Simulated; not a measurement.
Gradients and hyperfine constants around a point defect in SnO2 with Mn replacing Sn

Defect: Mn replacing Sn, neutral cell, 24 atoms; a supercell of SnO2 (rutile type, P4_2/mnm) built from a refined structure from the COD, with all atoms left at the host's positions.

```cif
data_structure
_symmetry_space_group_name_H-M 'P 1'
_symmetry_Int_Tables_number 1
_cell_length_a 7.4196
_cell_length_b 7.4196
_cell_length_c 7.4196
_cell_angle_alpha 100.629
_cell_angle_beta 100.629
_cell_angle_gamma 129.132
_cell_volume 286.13
loop_
_atom_site_label
_atom_site_type_symbol
_atom_site_fract_x
_atom_site_fract_y
_atom_site_fract_z
_atom_site_occupancy
Mn1 Mn 0.00000 0.00000 0.00000 1
Sn2 Sn 0.50000 0.50000 0.00000 1
Sn3 Sn 0.50000 0.00000 0.50000 1
Sn4 Sn 0.00000 0.50000 0.50000 1
Sn5 Sn 0.50000 0.50000 0.50000 1
Sn6 Sn 0.00000 0.00000 0.50000 1
Sn7 Sn 0.00000 0.50000 0.00000 1
Sn8 Sn 0.50000 0.00000 0.00000 1
O9 O 0.15355 0.15355 0.30710 1
O10 O 0.65355 0.65355 0.30710 1
O11 O 0.65355 0.15355 0.80710 1
O12 O 0.15355 0.65355 0.80710 1
O13 O 0.65355 0.34645 0.50000 1
O14 O 0.15355 0.84645 0.50000 1
O15 O 0.15355 0.34645 0.00000 1
O16 O 0.65355 0.84645 0.00000 1
O17 O 0.34645 0.34645 0.69290 1
O18 O 0.84645 0.84645 0.69290 1
O19 O 0.84645 0.34645 0.19290 1
O20 O 0.34645 0.84645 0.19290 1
O21 O 0.34645 0.65355 0.50000 1
O22 O 0.84645 0.15355 0.50000 1
O23 O 0.84645 0.65355 0.00000 1
O24 O 0.34645 0.15355 0.00000 1
```

Atom numbers follow the list; atoms alike are taken as one site, whose name carries the number of the first.

The defect sits at fractional position (0.0000, 0.0000, 0.0000).

Level of theory: DFT, PBE, plane waves and PAW, scalar-relativistic, collinear spin, 420 eV cutoff, Γ-centred 4×4×4 k-points, Fermi–Dirac smearing 0.01 eV. Start moments as typed (μB): 3 on each Mn, none on the rest.

C_Q = eQV_zz/h, which is 24.18 MHz for Q = 1 b and V_zz = 10²¹ V/m²; η = (V_xx − V_yy)/V_zz.

Moments used: Q(55Mn) = 330.0 mb; Q(17O) = -25.58 mb. A dash for C_Q marks nuclei without such a moment.

A_iso = (2μ₀/3) g_e μB g_N μN ρ_s(0)/(2S h), the Fermi-contact part, from the all-electron spin density at the nucleus; none is given for heavy atoms that carry spin.

The last gradient column comes from a run on the pure host: its own cell of 6 atoms at the same lattice, PBE, 7×7×10 k-points, atoms as given. Small differences can come from the two k-meshes. The host run has forces up to 0.3 eV/Å, so its positions are off equilibrium and its gradients hang on them. Its pressure is 11 GPa.

Problem. What gradients do the nuclei at and around the defect feel?

Solution. The cell carries 3 unpaired electrons (S = 3/2).

| site | atoms alike | distance (Å) | to the next image (Å) | V_zz (10²¹ V/m²) | η | C_Q (MHz) | V_zz (η) in the pure host | m (μB) | A_iso (MHz) |
| --- | --- | --- | --- | --- | --- | --- | --- | --- | --- |
| Mn | 1 | 0.00 | 6.37 | 1.21 | 0.87 | 9.68 | Sn -5.62 (0.90) | 2.70 | -130.5 (55Mn) |
| O15 | 4 | 2.05 | 4.95 | -11.33 | 0.29 | 7.01 | -10.50 (0.10) | -0.01 | -1.0 (17O) |
| O9 | 2 | 2.06 | 5.63 | -11.45 | 0.39 | 7.08 | -10.50 (0.10) | -0.01 | -0.5 (17O) |
| Sn2 | 1 | 3.19 | 3.19 | -5.56 | 0.82 | – | -5.62 (0.90) | 0.00 | -143.2 (119Sn) |
| O11 | 4 | 3.59 | 4.80 | -10.49 | 0.09 | 6.49 | -10.50 (0.10) | 0.00 | -0.3 (17O) |
| Sn5 | 2 | 3.71 | 3.71 | -5.47 | 0.92 | – | -5.62 (0.90) | 0.00 | -28.9 (119Sn) |
| Sn7 | 2 | 3.71 | 3.71 | -5.64 | 0.81 | – | -5.62 (0.90) | 0.00 | -39.8 (119Sn) |
| O10 | 2 | 3.79 | 3.79 | -10.59 | 0.19 | 6.55 | -10.50 (0.10) | 0.00 | -1.7 (17O) |
| O13 | 4 | 4.24 | 4.24 | -10.52 | 0.10 | 6.51 | -10.50 (0.10) | 0.00 | -0.6 (17O) |
| Sn3 | 2 | 4.74 | 4.74 | -5.70 | 0.85 | – | -5.62 (0.90) | 0.00 | -4.8 (119Sn) |

Against the pure host, among the host's own atoms, the gradient tensor moves most on O9 at 2.06 Å, by 2.17 along its most changed direction (V_zz from -10.50 to -11.45); on Sn3, the farthest listed (4.74 Å), it moves by 0.16.

The impurity has 6 O at 2.05–2.06 Å.

The defect repeats with the cell of 24 atoms, so it feels its images. Sn2, Sn5, Sn7, O10, O13 and Sn3 lie about as near to a second image as to the first, so V_zz and η there (zeros too) aren't those beside a lone defect. Without spin–orbit coupling (the program notes it for Sn) the gradients can shift by some per cent, and by up to a factor of two as the program warns. The cell keeps the host's lattice, and with the defect in it the PBE pressure is 6 GPa. The neighbours have not yet relaxed around the defect (largest force 2.1 eV/Å), and relaxing can change the values around it severalfold. Where η is near 1 the sign of V_zz means little. Semilocal functionals spread defect spins too far and underestimate core polarisation. Measured constants also hold orbital terms, which on transition-metal ions can be as large as the contact part and opposite in sign.

Of two timed runs behind this (inputs of 6 to 24 atoms), the shorter needed 20 s of wall time and the longer 36 s, on 1 to 4 threads of AMD EPYC 7B13 (Zen 3) or Arm Neoverse N1. Launch command of the longer: `dft run input.yaml --threads 4 --pin off --max-ram 8192MiB --backend cpu --events-out ev --progress --plain --runs-dir out`. The machines were shared with other jobs. The program was a development build.
